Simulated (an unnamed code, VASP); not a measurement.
InP: VASP and the unnamed code over several settings

```
CELL_PARAMETERS angstrom
4.11178 0.00000 0.00000
-2.05589 3.56090 0.00000
0.00000 0.00000 6.74755
ATOMIC_POSITIONS crystal
In 0.33333 0.66667 0.00020
In 0.66667 0.33333 0.50020
P 0.33333 0.66667 0.37480
P 0.66667 0.33333 0.87480
```

Change from the starting cell: volume scaled by 0.96.

Single points on this cell with VASP 6.6.1 and the unnamed code. Each row is one pair of runs. Alike in all rows: spin: off; k mesh: 7 × 7 × 4; smearing: fermi-dirac, width 0.05 eV; VASP's potentials, cutoff: VASP PAW PBE potentials, release 64 (In_d, P), 520 eV.

| level | unnamed code's potentials, cutoff | gap on the k mesh at the Fermi level (eV), VASP | gap on the k mesh at the Fermi level (eV), the unnamed code | least direct gap on the mesh (eV), VASP | least direct gap on the mesh (eV), the unnamed code | pressure (GPa), VASP | pressure (GPa), the unnamed code |
| --- | --- | --- | --- | --- | --- | --- | --- |
| PBE | unnamed-code PAW, 420 eV | 0.88 | 0.89 | 0.88 | 0.89 | 4.7 | 4.8 |
| PBE | PseudoDojo standard (PBE files), 952 eV | 0.88 | 0.88 | 0.88 | 0.88 | 4.7 | 4.8 |
| PBE | unnamed-code NC, 952 eV | 0.88 | 0.88 | 0.88 | 0.88 | 4.7 | 4.8 |
| PBEsol | unnamed-code PAW, 420 eV | 0.79 | 0.79 | 0.79 | 0.79 | 1.9 | 1.9 |

Gap on the k mesh at the fermi level (eV): the two programs differ by at most 0.007; least direct gap on the mesh (eV): the two programs differ by at most 0.007; pressure (GPa): the two programs differ by at most 0.15.

Caveats: spin-orbit coupling is left out, which moves the levels of the heavy elements (some rows); the PAW data sets were made with another functional, which shifts forces and pressure a little (VASP); odd divisions of the mesh miss points on the zone boundary, where band edges often lie, so the gap on the mesh can be too wide (unnamed code); the PAW data sets come from PBE, with cores solved anew for the run's functional, which leaves a small shift of forces and pressure (unnamed code).

Wall times: PBEsol single point in the unnamed code, 2 s on 2 threads; PBE single point in the unnamed code (3 runs), 5.6 to 11 s each on 1 to 2 threads. They ran on various AMD EPYC, Arm Neoverse and Intel Xeon processors. Each time covers all that its run computed. The hosts were shared with other jobs. The unnamed code was a development build.
